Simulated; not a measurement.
## Ti2GeC: the effect of target pressure

The system is Ti2GeC.

```xyz
8
Lattice="3.0873 0.0000 0.0000 -1.5436 2.6737 0.0000 0.0000 0.0000 12.9156" Properties=species:S:1:pos:R:3 pbc="T T T"
Ge    0.0000    1.7824    9.6867
Ge    1.5436    0.8912    3.2289
Ti    1.5436    0.8912   11.7617
Ti    0.0000    1.7824    1.1539
Ti    0.0000    1.7824    5.3039
Ti    1.5436    0.8912    7.6117
C     0.0000    0.0000    0.0000
C     0.0000    0.0000    6.4578
```

The cell is a database's computed one.

Alike in all runs:

* Program: an electronic-structure code
* Task: relaxation of cell and atoms
* Functional: PBEsol
* Potentials or basis: built-in PAW
* Cutoff: 420 eV (not typed: the program's choice for these potentials)
* k mesh: 10 × 10 × 2
* Occupations: fermi-dirac, width 0.05 eV
* Spin: no spin polarisation

Each run relaxes the cell or the atoms first.

| target pressure | relaxed volume (Å³/atom) |
| --- | --- |
| 0 GPa | 13.02 |
| 2 GPa | 12.87 |
| 5 GPa | 12.66 |
| 10 GPa | 12.35 |
| 20 GPa | 11.82 |
| 30 GPa | ? |

**Question.** What does the run with target pressure 30 GPa give?

**Answer.** Relaxed volume 11.39 Å³/atom.

Worked out: In Murnaghan's law V^(-B') rises as a straight line in P. The other rows fit best with B' = 4.0, V0 = 13.02 Å³/atom and B0 = 170 GPa, which gives 11.39 Å³/atom at 30 GPa, against the run's 11.39.

Caveats: the plane-wave basis is chosen anew once the cell has moved, so the energies of steps on either side of that aren't comparable; the PAW data sets come from PBE, with cores solved anew for the run's functional, which leaves a small shift of forces and pressure.

Timing: 6 timed runs behind this (PBEsol cell relaxation; inputs of 8 atoms) took 17 to 31 s of wall time each (median 22 s), on 4 threads of Arm Neoverse V1. Launch command: `dft run input.yaml --threads 4 --pin off --max-ram 11264MiB --backend cpu --events-out ev --progress --plain --runs-dir out`. The hosts were shared with other jobs. The program was a development build.
